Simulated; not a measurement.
Zr3N4: what a change does to the field gradients

Base: a COD entry whose atoms were relaxed with PBE, the cell held.

```
Zr N
1.0
    -3.37000    3.37000    3.37000
     3.37000   -3.37000    3.37000
     3.37000    3.37000   -3.37000
Zr N
6 8
Direct
  0.25000 0.62500 0.37500
  0.37500 0.25000 0.62500
  0.75000 0.87500 0.12500
  0.12500 0.75000 0.87500
  0.62500 0.37500 0.25000
  0.87500 0.12500 0.75000
  0.13742 0.13742 0.13742
  0.86258 0.50000 0.00000
  0.50000 0.00000 0.36258
  0.00000 0.86258 0.50000
  0.36258 0.50000 0.00000
  0.63742 0.63742 0.63742
  0.00000 0.36258 0.50000
  0.50000 0.00000 0.86258
```

Sites (sets of like atoms) are named by element and the number of their first atom in this list.

Computed with an electronic-structure code: DFT, PBE, plane waves and PAW, scalar-relativistic, 420 eV cutoff, Γ-centred 6×6×6 k-points, Fermi–Dirac smearing 0.02 eV.

(1) Variant: z stretched by 2 %, ions relaxed. What happens to the gradients (10²¹ V/m²)?

Results:

(1) 

```
site               atoms  V_zz base  η base  V_zz variant  η variant
 Zr1          1, 2, 3, 4       9.98    0.00         10.16       0.31
 Zr5                5, 6       9.98    0.00         13.00       0.00
   N  7, 8, 9, 10, 11, …       0.57    0.00          0.78       0.33
```

The largest change of V_zz is on Zr5, from 9.98 to 13.00. In per cent, |V_zz| changes by +2 to +30 on Zr, +36 on N (all sites that start above 0.5). Where |V_zz| stays above 0.1, η moves most on N, from 0.00 to 0.33. The number of symmetry-distinct sites goes from 2 to 3.

Without spin–orbit coupling (the program notes it for Zr) the gradients can shift by some per cent, and by up to a factor of two, as the program warns.
For the base: With a gap of 0.7 eV on this mesh, small gradients can still move by 0.1 × 10²¹ V/m² or more as the k-mesh gets denser.
For the variant: With a gap of 0.6 eV on this mesh, small gradients can still move by 0.1 × 10²¹ V/m² or more as the k-mesh gets denser.

Of two timed runs behind this (inputs of 14 atoms), the shorter took 18 s of wall time and the longer 36 s, on 4 threads of Intel Xeon Platinum 8259CL (Skylake/Cascade Lake). Launch command: `dft run input.yaml --threads 4 --pin off --max-ram 8192MiB --backend cpu --events-out ev --progress --plain --runs-dir out`. The hosts were shared, and the program was a development build.
